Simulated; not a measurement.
## Property card for KTi$_{3}$FeO$_{8}$

Level of theory: DFT PBE, scalar-relativistic, plane waves, PAW.

Cutoff 420 eV; k points 12×12×6 on the computed 13-atom cell (Γ-centred); Gaussian smearing, width 0.02 eV; collinear spin from starting moments 0 0 0 0 4.07 0 0.22 0.12 0 0 0.25 0 0 μB.

The structure is relaxed at this level of theory with its symmetry kept. Whether it is the stable form of this composition wasn't checked.

```
CELL_PARAMETERS angstrom
7.17417 -1.49825 -0.00915
7.17417 1.49825 -0.00915
-7.14249 0.00000 7.27513
ATOMIC_POSITIONS crystal
K 0.00093 0.00093 0.99797
Ti 0.84396 0.84396 0.17281
Ti 0.66366 0.66366 0.51852
Ti 0.33259 0.33259 0.48214
Fe 0.14662 0.14662 0.81193
O 0.33426 0.33426 0.29387
O 0.66984 0.66984 0.70743
O 0.95541 0.95541 0.62110
O 0.04189 0.04189 0.37830
O 0.35377 0.35377 0.05951
O 0.65826 0.65826 0.96031
O 0.70354 0.70354 0.35754
O 0.29527 0.29527 0.63857
```

```json
{
  "Space group": "Cm (No. 8)",
  "Volume per atom": "12.02 Å³",
  "Formation energy from the elements' standard states (uncorrected)": "-2.556 eV/atom",
  "Kohn–Sham band gap": "0.50 eV",
  "Löwdin character of the top 1 eV of the valence band": "O 2p 58 %, Fe 3d 31 %, Ti 3d 8 %",
  "Löwdin character of the lowest 1 eV of the conduction band": "Fe 3d 82 %, O 2p 10 % (semilocal functionals without a Hubbard U place empty 3d levels too low)",
  "Total moment": "5.00 μB per cell",
  "Site moments (μB; atoms counted from 1 over the whole cell)": "Ti (atom 3) 0.05, Fe (atom 5) 3.70, O (atom 7) 0.20, O (atom 8) 0.11, O (atom 10) 0.10, O (atom 11) 0.23"
}
```

The cell holds one magnetic atom, so it can only be ferromagnetic; an antiferromagnetic order may lie lower.

Only this magnetic start was tried.

Cost: 1 run of about 25 core-minutes, on Intel Xeon 6975P-C (Granite Rapids) (shared hosts).